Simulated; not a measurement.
Runs of the program on MoSe2. The cell holds a slab with vacuum, 6 atoms: a = 3.321 Å, b = 3.321 Å, c = 22.894 Å, α = 90.00°, β = 90.00°, γ = 120.00°.

| task | level | cell | k mesh | cutoff (eV) | smearing | points for each segment of the path | gap on the mesh (eV) | relaxed volume (Å³/atom) | largest force (eV/Å) |
| --- | --- | --- | --- | --- | --- | --- | --- | --- | --- |
| band structure | PBEsol | as given | 9 × 9 × 2 | 420 | fermi-dirac 0.05 eV | 14 | 1.28 | - | (b) |
| band structure | r2SCAN | as given | 9 × 9 × 2 | 500 | fermi-dirac 0.05 eV | 14 | 1.36 | - | 0.02 |
| band structure | LDA | as given | 9 × 9 × 2 | 420 | fermi-dirac 0.05 eV | 14 | 1.26 | - | 0.41 |
| phonons | PBE | as given | 8 × 8 × 2 | 420 | fixed | - | 1.42 | - | - |
| relaxation of cell and atoms | PBE | relaxed | 9 × 9 × 2 | 420 | fermi-dirac 0.05 eV | - | 1.44 | 37.08 | - |
| band structure | PBE | as given | 9 × 9 × 2 | 420 | fermi-dirac 0.05 eV | 14 | 1.28 | - | (d) |
| relaxation of cell and atoms | PBEsol | relaxed | 9 × 9 × 2 | 420 | fermi-dirac 0.05 eV | - | (a) | (c) | - |
| relaxation of cell and atoms | LDA | relaxed | 9 × 9 × 2 | 420 | fermi-dirac 0.05 eV | - | 1.20 | 34.58 | 0.01 |

Alike in all rows: potentials or basis built-in PAW; no spin polarisation.

Fill in the values left out.

(a) 1.34; (b) 0.15; (c) 35.17; (d) 0.25.

Caveats: the PAW data sets come from PBE, with cores solved anew for the run's functional, which leaves a small shift of forces and pressure (some runs); odd divisions of the mesh miss points on the zone boundary, where band edges often lie, so the gap on the mesh can be too wide (some runs); the plane-wave basis is chosen anew once the cell has moved, so the energies of steps on either side of that aren't comparable (some runs).

A k mesh can miss the band edges, and the runs leave out spin-orbit coupling on Mo, Se.

Wall-clock times with 6 atoms in the input, where recorded: PBE band structure, 38 s; PBEsol band structure, 39 s; LDA band structure, 61 s; PBEsol cell relaxation, 69 s; LDA cell relaxation, 76 s; PBE cell relaxation, 97 s; r2SCAN band structure, 1.7 min. They ran on one thread of Intel Xeon at 2.3 GHz. Launch command: `dft run input.yaml --threads 1 --pin off --max-ram 3584MiB --backend cpu --events-out ev --progress --plain --runs-dir out`. This isn't a like-for-like benchmark. The hosts were shared, and the program was a development build.
